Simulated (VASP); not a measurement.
Runs of VASP 6.6.1 on NbRu3. The structure is cubic, space group Pm-3m (No. 221). Conventional cell: a = 3.885 Å, b = 3.885 Å, c = 3.885 Å, α = 90.00°, β = 90.00°, γ = 90.00°. Ru (site symmetry 4/mmm) is surrounded by 8 Ru at 2.75 Å and 4 Nb at 2.75 Å. Nb (site symmetry m-3m) has 12 Ru at 2.75 Å as nearest neighbours. The cell comes from a database or a generator and needn't be the stable form of this composition.

```tsv
task	level	potentials or basis	spin	cell	k mesh	cutoff (eV)	smearing	gap on the mesh (eV)	pressure (GPa)
optical spectrum	revTPSS+D3	VASP PAW PBE potentials, release 64 (Ru, Nb_pv)	SOC, no magnetisation	as given	5 × 5 × 5	500	tetrahedron	-	-16.2
single point	PBE+D2	VASP PAW PBE potentials, release 64 (Ru_pv, Nb_sv)	off	volume scaled by 0.8	7 × 7 × 7	520	fermi-dirac 0.05 eV	none	(a)
single point	PBE	VASP PAW PBE potentials, release 64 (Ru_sv_GW, Nb_sv_GW)	off	as given	7 × 7 × 7	550	gaussian 0.02 eV	none	0.0
single point	BLYP+D3(BJ)	VASP PAW PBE potentials, release 64 (Ru_sv_GW, Nb_sv_GW)	off	cell strained at random at fixed volume	7 × 7 × 7	600	fermi-dirac 0.05 eV	none	-4.2
```

Problem. Estimate the missing entries.

Solution. (a) 84.8.

Caveats: pairwise dispersion overbinds metals, which lowers pressure and volume (some runs); so large a pressure means that the cell lies far from this level's equilibrium, or that cutoff or potentials fall short (some runs); the potentials were made for another functional, which shifts forces and pressure (some runs); atom-pairwise D2, TS and ULG terms overbind metals (some runs); the PAW data sets were made with another functional, which shifts forces and pressure a little (some runs).

A k mesh can miss the band edges, and rows without SOC leave out spin-orbit coupling on Nb, Ru.

A gap of «none» marks a metal or a gap under the smearing width.

The runs don't all hold the same shells in valence.

Cost: 4 timed runs behind this (inputs of 4 atoms) took 52 s to 13 min of wall time each, on one MPI rank of Intel Xeon Platinum 8559C (Emerald Rapids). Of these: PBE+D2 single point, 52 s; PBE single point, 1.9 min; BLYP+D3(BJ) single point, 8.8 min. Launch command of the longest: `mpirun -np 1 vasp_ncl > vasp.out`. This isn't a like-for-like benchmark. The hosts were shared, so the times are rough.
